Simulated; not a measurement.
# B2W under changes of volume

One of the cells (8.030 Å³/atom); the others are scaled copies at fixed shape and fractional positions:

```
CELL_PARAMETERS angstrom
3.02000 0.00000 0.00000
-1.51000 2.61540 0.00000
0.00000 0.00000 3.05000
ATOMIC_POSITIONS crystal
W 0.00000 0.00000 0.00000
B 0.66667 0.33333 0.50000
B 0.33333 0.66667 0.50000
```

```yaml
Program: an electronic-structure code
Functional: r2SCAN
Potentials_or_basis: all-electron LAPW, scalar-relativistic
Cutoff: 285 eV (chosen from the basis error)
Basis_error_allowed: 0.002 eV/atom
k_mesh: 10 × 10 × 9
Occupations: fermi-dirac, width 0.05 eV
Spin: no spin polarisation
```

```csv
volume (Å³/atom),energy over the lowest point (meV/atom),pressure (GPa)
7.548,?,?
7.709,144.12,53.3
7.870,96.30,42.4
8.030,58.86,32.5
8.191,30.89,23.5
8.351,11.53,15.3
8.512,0.00,7.9
```

Task: What does the run at 7.548 Å³/atom give?

Result: Energy over the lowest point 203.40 meV/atom; pressure 65.3 GPa.

Worked out: A Birch-Murnaghan fit of order 3 (a polynomial in V^(-2/3)) to the other rows has its minimum at 8.69 Å³/atom, just outside them, with B0 = V·E''(V) = 353 GPa and B' = 3.7 at fixed shape and positions, which overstates the stiffness. It gives 203.39 meV/atom at 7.548 Å³/atom, against the run's 203.40, and -dE/dV = 65.0 GPa, against 65.3.

Energies are extrapolated to zero smearing.

The runs don't all hold the same shells in valence.

Timing: 7 timed runs behind this (r2SCAN single point; inputs of 3 atoms) took 9.7 to 11 s of wall time each (median 11 s), on 2 threads of Arm Neoverse V2. Launch command: `dft run input.yaml --threads 2 --pin off --max-ram 8192MiB --backend cpu --events-out ev --progress --plain --runs-dir out`. The hosts were shared, and the program was a development build.
